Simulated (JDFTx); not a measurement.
# NbC (Niobocarbide) (Fm-3m) in JDFTx: equation of state

How stiff is NbC (Niobocarbide) in PBEsol, and what volume does it want? The cell is scaled to several volumes.

All numbers are computed with JDFTx 1.7.0 (patched build); they aren't measurements. Logs are shortened: lines on timing, memory, paths and dates and some standing lists are left out, and cuts for length are marked. The log counts tension as positive stress, the text compression.

## (1) Starting point

Symmetry: Fm-3m, No. 225, cubic system. Conventional cell: a = 4.469 Å, b = 4.469 Å, c = 4.469 Å, α = 90.00°, β = 90.00°, γ = 90.00°. Nb (site symmetry m-3m) is surrounded by 6 C at 2.23 Å. Around C (site symmetry m-3m) lie 6 Nb at 2.23 Å.

## (2) Equation of state, PBEsol, 10.49 Å³/atom (volume scaled by 0.94)

NbC.in reads:

```
lattice \
    0.0000000000     4.1364860279     4.1364860279 \
    4.1364860279     0.0000000000     4.1364860279 \
    4.1364860279     4.1364860279     0.0000000000
coords-type Lattice
ion Nb     0.0000000000     0.0000000000     0.0000000000 1
ion C      0.5000000000     0.5000000000     0.5000000000 1

ion-species pseudo/Nb.upf
ion-species pseudo/C.upf
elec-cutoff 41 328
elec-ex-corr gga-PBEsol
kpoint-folding 10 10 10
elec-smearing Fermi 0.0018374661
elec-n-bands 14
electronic-SCF nIterations 100 energyDiffThreshold 1e-09
electronic-minimize nIterations 30 energyDiffThreshold 1e-7
forces-output-coords Cartesian

dump-name run.$VAR
dump End Ecomponents EigStats BandEigs Kpoints Forces Stress
```

Potentials or basis: PseudoDojo-SR-PBEsol-0.4.1-standard with smoothed tails.

Command:

```
$ jdftx -c 1 -i NbC.in -o NbC.out
```

What it wrote:

```text
*************** JDFTx 1.7.0 (patched build) ***************

[... 9 lines left out ...]
---------- Initializing the Grid ----------
R =
[            0      4.13649      4.13649  ]
[      4.13649            0      4.13649  ]
[      4.13649      4.13649            0  ]
unit cell volume = 141.555
G =
[  -0.759483   0.759483   0.759483  ]
[   0.759483  -0.759483   0.759483  ]
[   0.759483   0.759483  -0.759483  ]
Minimum fftbox size, Smin = [  48  48  48  ]
Chosen fftbox size, S = [  48  48  48  ]

---------- Initializing tighter grid for wavefunction operations ----------
R =
[            0      4.13649      4.13649  ]
[      4.13649            0      4.13649  ]
[      4.13649      4.13649            0  ]
unit cell volume = 141.555
G =
[  -0.759483   0.759483   0.759483  ]
[   0.759483  -0.759483   0.759483  ]
[   0.759483   0.759483  -0.759483  ]
Minimum fftbox size, Smin = [  36  36  36  ]
Chosen fftbox size, S = [  36  36  36  ]

---------- Exchange Correlation functional ----------
Initalized PBEsol GGA exchange.
Initalized PBEsol GGA correlation.

---------- Setting up pseudopotentials ----------
Width of ionic core gaussian charges (only for fluid interactions / plotting) set to 0

Reading pseudopotential file 'pseudo/Nb.upf':
  'Nb' pseudopotential, 'PBESOL' functional
  Generated using ONCVPSP code by D. R. Hamann
  13 valence electrons, 4 orbitals, 6 projectors, 1001 radial grid points, with lMax = 2
    4S    l: 0   occupation:  2.0   eigenvalue: -2.144371
    4P    l: 1   occupation:  6.0   eigenvalue: -1.267571
    4D    l: 2   occupation:  4.0   eigenvalue: -0.112300
    5S    l: 0   occupation:  1.0   eigenvalue: -0.147497
  Core radius for overlap checks: 1.37 bohrs.

Reading pseudopotential file 'pseudo/C.upf':
  'C' pseudopotential, 'PBESOL' functional
  Generated using ONCVPSP code by D. R. Hamann
  4 valence electrons, 2 orbitals, 4 projectors, 1001 radial grid points, with lMax = 1
    2S    l: 0   occupation:  2.0   eigenvalue: -0.501565
    2P    l: 1   occupation:  2.0   eigenvalue: -0.192331
  Core radius for overlap checks: 1.21 bohrs.

Initialized 2 species with 2 total atoms.

Folded 1 k-points by 10x10x10 to 1000 k-points.

---------- Setting up k-points, bands, fillings ----------
Reduced to 47 k-points under symmetry.
Computing the number of bands and number of electrons
Calculating initial fillings.
nElectrons:  17.000000   nBands: 14   nStates: 47

----- Setting up reduced wavefunction bases (one per k-point) -----
average nbasis = 1774.235 , ideal nbasis = 1774.984

---------- Setting up ewald sum ----------
Optimum gaussian width for ewald sums = 1.878720 bohr.
Real space sum over 1331 unit cells with max indices [  5  5  5  ]
Reciprocal space sum over 2197 terms with max indices [  6  6  6  ]

---------- Allocating electronic variables ----------
Initializing wave functions:  linear combination of atomic orbitals
Nb pseudo-atom occupations:   s ( 2 2 )  p ( 6 )  d ( 3 )
C pseudo-atom occupations:   s ( 2 )  p ( 2 )
	FillingsUpdate:  mu: +0.741582556  nElectrons: 17.000000
LCAOMinimize: Iter:   0  F: -63.1011584140193875  |grad|_K:  7.114e-03  alpha:  1.000e+00
	FillingsUpdate:  mu: +0.765301846  nElectrons: 17.000000
LCAOMinimize: Iter:   1  F: -63.1843917907080481  |grad|_K:  3.110e-04  alpha:  2.789e-01  linmin: -3.709e-01  cgtest:  7.569e-01
LCAOMinimize: Encountered beta<0, resetting CG.
[... 6 lines of inner loops ...]
	FillingsUpdate:  mu: +0.763273635  nElectrons: 17.000000
LCAOMinimize: Iter:   5  F: -63.1847181054945324  |grad|_K:  1.551e-07  alpha:  5.254e-01  linmin: -1.630e-04  cgtest:  3.119e-01
LCAOMinimize: Encountered beta<0, resetting CG.
LCAOMinimize: Converged (|Delta F|<1.000000e-06 for 2 iters).

-------- Electronic minimization -----------
Will mix electronic density at each iteration.
	FillingsUpdate:  mu: +0.763273635  nElectrons: 17.000000
	FillingsUpdate:  mu: +0.745275598  nElectrons: 17.000000
SCF: Cycle:  0   F: -63.234869828704035   dF: -5.015e-02   |Residual|: 4.404e-02   |deigs|: 3.930e-02
	FillingsUpdate:  mu: +0.742100630  nElectrons: 17.000000
SCF: Cycle:  1   F: -63.235719103329664   dF: -8.493e-04   |Residual|: 2.185e-02   |deigs|: 7.833e-03
	FillingsUpdate:  mu: +0.740155193  nElectrons: 17.000000
SCF: Cycle:  2   F: -63.235830768511306   dF: -1.117e-04   |Residual|: 4.474e-03   |deigs|: 4.247e-03
	FillingsUpdate:  mu: +0.739913502  nElectrons: 17.000000
SCF: Cycle:  3   F: -63.235836770156432   dF: -6.002e-06   |Residual|: 1.604e-03   |deigs|: 3.525e-04
	FillingsUpdate:  mu: +0.740169959  nElectrons: 17.000000
SCF: Cycle:  4   F: -63.235837755453858   dF: -9.853e-07   |Residual|: 5.733e-04   |deigs|: 3.712e-04
	FillingsUpdate:  mu: +0.740094859  nElectrons: 17.000000
SCF: Cycle:  5   F: -63.235837984480987   dF: -2.290e-07   |Residual|: 1.071e-04   |deigs|: 1.112e-04
	FillingsUpdate:  mu: +0.740075746  nElectrons: 17.000000
SCF: Cycle:  6   F: -63.235837996659974   dF: -1.218e-08   |Residual|: 1.043e-04   |deigs|: 4.457e-05
	FillingsUpdate:  mu: +0.740090325  nElectrons: 17.000000
SCF: Cycle:  7   F: -63.235838004621719   dF: -7.962e-09   |Residual|: 7.467e-06   |deigs|: 2.948e-05
	FillingsUpdate:  mu: +0.740089249  nElectrons: 17.000000
SCF: Cycle:  8   F: -63.235838005217360   dF: -5.956e-10   |Residual|: 9.180e-06   |deigs|: 1.510e-05
	FillingsUpdate:  mu: +0.740090725  nElectrons: 17.000000
SCF: Cycle:  9   F: -63.235838005426011   dF: -2.087e-10   |Residual|: 4.075e-06   |deigs|: 1.362e-05
SCF: Converged (|Delta E|<1.000000e-09 for 2 iters).

Setting wave functions to eigenvectors of Hamiltonian

# Stress tensor in Cartesian coordinates [Eh/a0^3]:
[ -0.000601168            0            0  ]
[            0 -0.000601168            0  ]
[            0            0 -0.000601168  ]

# Ionic positions in lattice coordinates:
ion Nb   0.000000000000000   0.000000000000000   0.000000000000000 1
ion C   0.500000000000000   0.500000000000000   0.500000000000000 1

# Forces in Cartesian coordinates:
force Nb   0.000000000000000  -0.000000000000000   0.000000000000000 1
force C   0.000000000000000  -0.000000000000000   0.000000000000000 1

# Energy components:
   Eewald =      -58.1128340123591514
       EH =        6.9629172184518771
     Eloc =      -31.8683242989990170
      Enl =        7.6213248371173421
      Exc =      -15.1954217063286112
 Exc_core =        5.0655542105714435
       KE =       22.2910430974181395
-------------------------------------
     Etot =      -63.2357406541279801
       TS =        0.0000973512980303
-------------------------------------
        F =      -63.2358380054260110

IonicMinimize: Iter:   0  F: -63.235838005426011  |grad|_K:  2.454e-41
IonicMinimize: Converged (|grad|_K<1.000000e-04).

#--- Lowdin population analysis ---
# oxidation-state Nb +0.647
# oxidation-state C -0.606

Dumping 'run.eigStats' ...
	eMin: -1.298014 at state 0 ( [ +0.000000 +0.000000 +0.000000 ] spin 0 )
	HOMO: +0.736419 at state 41 ( [ +0.100000 +0.400000 -0.400000 ] spin 0 )
	mu  : +0.740091
	LUMO: +0.745780 at state 21 ( [ +0.000000 +0.200000 -0.200000 ] spin 0 )
	eMax: +1.222117 at state 46 ( [ +0.200000 +0.500000 -0.300000 ] spin 0 )
	HOMO-LUMO gap: +0.009360
	Optical gap  : +0.023679 at state 0 ( [ +0.000000 +0.000000 +0.000000 ] spin 0 )
Done!
[note: the HOMO, LUMO and gaps printed at the end count levels as full or empty at half filling, so they show a gap where a level is partly filled]
```

It took 34 s on 1 thread of Intel Xeon Platinum 8488C (Sapphire Rapids), shared host; peak memory 0.1 GiB.

Results:

| Property | Result |
| --- | --- |
| Free energy | -1720.7348 eV |
| Pressure | 17.7 GPa |
| Band gap on the k mesh | none (metal or under the smearing width) |
| Loewdin charges | Nb +0.65; C -0.61 e |

## (3) Equation of state, PBEsol, 10.71 Å³/atom (volume scaled by 0.96)

Edit NbC.in of step 2 so:

```diff
@@ -1,5 +1,5 @@
 lattice \
-    0.0000000000     4.1364860279     4.1364860279 \
-    4.1364860279     0.0000000000     4.1364860279 \
-    4.1364860279     4.1364860279     0.0000000000
+    0.0000000000     4.1656171711     4.1656171711 \
+    4.1656171711     0.0000000000     4.1656171711 \
+    4.1656171711     4.1656171711     0.0000000000
 coords-type Lattice
@@ -20,2 +20,2 @@
 dump-name run.$VAR
-dump End Ecomponents EigStats BandEigs Kpoints Forces Stress
+dump End Ecomponents EigStats BandEigs Kpoints Forces Stress ElecDensity Dtot KEdensity
```

Potentials or basis: PseudoDojo-SR-PBEsol-0.4.1-standard with smoothed tails.

Command:

```
$ jdftx -c 1 -i NbC.in -o NbC.out
```

It took 38 s on 1 thread of Intel Xeon Platinum 8488C (Sapphire Rapids), shared host; peak memory 0.1 GiB.

The run converged. Its results:

```yaml
Free_energy: -1720.7732 eV
Pressure: 9.8 GPa
Band_gap_on_the_k_mesh: none (metal or under the smearing width)
Loewdin_charges: Nb +0.66; C -0.61 e
```

## (4) Equation of state, PBEsol, 10.93 Å³/atom (volume scaled by 0.98)

Edit NbC.in of step 3 so:

```diff
@@ -1,5 +1,5 @@
 lattice \
-    0.0000000000     4.1656171711     4.1656171711 \
-    4.1656171711     0.0000000000     4.1656171711 \
-    4.1656171711     4.1656171711     0.0000000000
+    0.0000000000     4.1943464733     4.1943464733 \
+    4.1943464733     0.0000000000     4.1943464733 \
+    4.1943464733     4.1943464733     0.0000000000
 coords-type Lattice
```

Command:

```
$ jdftx -c 1 -i NbC.in -o NbC.out
```

It took 39 s on 1 thread of Intel Xeon Platinum 8488C (Sapphire Rapids), shared host; peak memory 0.11 GiB.

The run converged. Its results:

| Quantity | Value |
| --- | --- |
| Free energy | -1720.7905 eV |
| Pressure | 2.6 GPa |
| Band gap on the k mesh | none (metal or under the smearing width) |
| Loewdin charges | Nb +0.66; C -0.62 e |

## (5) Equation of state, PBEsol, 11.16 Å³/atom

Edit NbC.in of step 4 so:

```diff
@@ -1,5 +1,5 @@
 lattice \
-    0.0000000000     4.1943464733     4.1943464733 \
-    4.1943464733     0.0000000000     4.1943464733 \
-    4.1943464733     4.1943464733     0.0000000000
+    0.0000000000     4.2226875118     4.2226875118 \
+    4.2226875118     0.0000000000     4.2226875118 \
+    4.2226875118     4.2226875118     0.0000000000
 coords-type Lattice
```

Command:

```
$ jdftx -c 1 -i NbC.in -o NbC.out
```

Run time: 40 s. Hardware: 1 thread of Intel Xeon Platinum 8488C (Sapphire Rapids), shared host; peak memory 0.11 GiB.

The run converged. Its results:

```
Free energy            : -1720.7890 eV
Pressure               : -3.8 GPa
Band gap on the k mesh : none (metal or under the smearing width)
Loewdin charges        : Nb +0.67; C -0.63 e
```

## (6) Equation of state, PBEsol, 11.38 Å³/atom (volume scaled by 1.02)

Edit NbC.in of step 5 so:

```diff
@@ -1,5 +1,5 @@
 lattice \
-    0.0000000000     4.2226875118     4.2226875118 \
-    4.2226875118     0.0000000000     4.2226875118 \
-    4.2226875118     4.2226875118     0.0000000000
+    0.0000000000     4.2506531446     4.2506531446 \
+    4.2506531446     0.0000000000     4.2506531446 \
+    4.2506531446     4.2506531446     0.0000000000
 coords-type Lattice
```

Potentials or basis: PseudoDojo-SR-PBEsol-0.4.1-standard with smoothed tails.

Command:

```
$ jdftx -c 1 -i NbC.in -o NbC.out
```

What it wrote:

```text
*************** JDFTx 1.7.0 (patched build) ***************

[... 9 lines left out ...]
---------- Initializing the Grid ----------
R =
[            0      4.25065      4.25065  ]
[      4.25065            0      4.25065  ]
[      4.25065      4.25065            0  ]
unit cell volume = 153.602
G =
[  -0.739085   0.739085   0.739085  ]
[   0.739085  -0.739085   0.739085  ]
[   0.739085   0.739085  -0.739085  ]
Minimum fftbox size, Smin = [  52  52  52  ]
Chosen fftbox size, S = [  54  54  54  ]

---------- Initializing tighter grid for wavefunction operations ----------
R =
[            0      4.25065      4.25065  ]
[      4.25065            0      4.25065  ]
[      4.25065      4.25065            0  ]
unit cell volume = 153.602
G =
[  -0.739085   0.739085   0.739085  ]
[   0.739085  -0.739085   0.739085  ]
[   0.739085   0.739085  -0.739085  ]
Minimum fftbox size, Smin = [  36  36  36  ]
Chosen fftbox size, S = [  36  36  36  ]

---------- Exchange Correlation functional ----------
[... 81 lines left out ...]

Setting wave functions to eigenvectors of Hamiltonian

# Stress tensor in Cartesian coordinates [Eh/a0^3]:
[  0.000325466            0            0  ]
[            0  0.000325466            0  ]
[            0            0  0.000325466  ]

# Ionic positions in lattice coordinates:
ion Nb   0.000000000000000   0.000000000000000   0.000000000000000 1
ion C   0.500000000000000   0.500000000000000   0.500000000000000 1

# Forces in Cartesian coordinates:
force Nb   0.000000000000000  -0.000000000000000   0.000000000000000 1
force C  -0.000000000000000  -0.000000000000000  -0.000000000000000 1

# Energy components:
   Eewald =      -56.5519974828288170
       EH =        7.4543379565797530
     Eloc =      -33.7319043767954554
      Enl =        7.6149770458460182
      Exc =      -15.1049713681387985
 Exc_core =        5.0655539964926612
       KE =       22.0169631295127886
-------------------------------------
     Etot =      -63.2370410993318330
       TS =        0.0001090536232247
-------------------------------------
        F =      -63.2371501529550599

IonicMinimize: Iter:   0  F: -63.237150152955060  |grad|_K:  8.173e-41
IonicMinimize: Converged (|grad|_K<1.000000e-04).

#--- Lowdin population analysis ---
# oxidation-state Nb +0.680
# oxidation-state C -0.637

Dumping 'run.eigStats' ...
	eMin: -1.367686 at state 0 ( [ +0.000000 +0.000000 +0.000000 ] spin 0 )
	HOMO: +0.671619 at state 41 ( [ +0.100000 +0.400000 -0.400000 ] spin 0 )
	mu  : +0.675576
	LUMO: +0.681042 at state 21 ( [ +0.000000 +0.200000 -0.200000 ] spin 0 )
	eMax: +1.132060 at state 46 ( [ +0.200000 +0.500000 -0.300000 ] spin 0 )
	HOMO-LUMO gap: +0.009423
	Optical gap  : +0.018636 at state 0 ( [ +0.000000 +0.000000 +0.000000 ] spin 0 )
Done!
[note: the HOMO, LUMO and gaps printed at the end count levels as full or empty at half filling, so they show a gap where a level is partly filled]
```

It took 39 s on 1 thread of Intel Xeon Platinum 8488C (Sapphire Rapids), shared host; peak memory 0.11 GiB.

Results:

| Quantity | Value |
| --- | --- |
| Free energy | -1720.7705 eV |
| Pressure | -9.6 GPa |
| Band gap on the k mesh | none (metal or under the smearing width) |
| Loewdin charges | Nb +0.68; C -0.64 e |

## (7) Equation of state, PBEsol, 11.60 Å³/atom (volume scaled by 1.04)

Edit NbC.in of step 6 so:

```diff
@@ -1,5 +1,5 @@
 lattice \
-    0.0000000000     4.2506531446     4.2506531446 \
-    4.2506531446     0.0000000000     4.2506531446 \
-    4.2506531446     4.2506531446     0.0000000000
+    0.0000000000     4.2782555619     4.2782555619 \
+    4.2782555619     0.0000000000     4.2782555619 \
+    4.2782555619     4.2782555619     0.0000000000
 coords-type Lattice
```

Command:

```
$ jdftx -c 1 -i NbC.in -o NbC.out
```

It took 40 s on 1 thread of Intel Xeon Platinum 8488C (Sapphire Rapids), shared host; peak memory 0.11 GiB.

It converged, with:

```
Free energy            : -1720.7367 eV
Pressure               : -14.8 GPa
Band gap on the k mesh : none (metal or under the smearing width)
Loewdin charges        : Nb +0.69; C -0.64 e
```

## (8) Equation of state, PBEsol, 11.83 Å³/atom (volume scaled by 1.06)

Edit NbC.in of step 7 so:

```diff
@@ -1,5 +1,5 @@
 lattice \
-    0.0000000000     4.2782555619     4.2782555619 \
-    4.2782555619     0.0000000000     4.2782555619 \
-    4.2782555619     4.2782555619     0.0000000000
+    0.0000000000     4.3055063320     4.3055063320 \
+    4.3055063320     0.0000000000     4.3055063320 \
+    4.3055063320     4.3055063320     0.0000000000
 coords-type Lattice
```

Command:

```
$ jdftx -c 1 -i NbC.in -o NbC.out
```

Run time: 40 s. Hardware: 1 thread of Intel Xeon Platinum 8488C (Sapphire Rapids), shared host; peak memory 0.11 GiB.

Results (log left out):

```
Free energy            : -1720.6892 eV
Pressure               : -19.5 GPa
Band gap on the k mesh : none (metal or under the smearing width)
Loewdin charges        : Nb +0.69; C -0.65 e
```

## (9) Equation of state, PBEsol

Potentials or basis: PseudoDojo-SR-PBEsol-0.4.1-standard with smoothed tails.

No new run: the results of the series are fitted here.

What came out:

```
Equilibrium volume                      : 11.03 Å³/atom
Bulk modulus                            : 320 GPa
Pressure derivative of the bulk modulus : 4.2
```

Energy against volume, from the lowest point:
| volume (Å³/atom) | energy (meV/atom) |
| --- | --- |
| 10.488 | 27.86 |
| 10.711 | 8.68 |
| 10.934 | 0.00 |
| 11.158 | 0.76 |
| 11.381 | 10.00 |
| 11.604 | 26.89 |
| 11.827 | 50.65 |
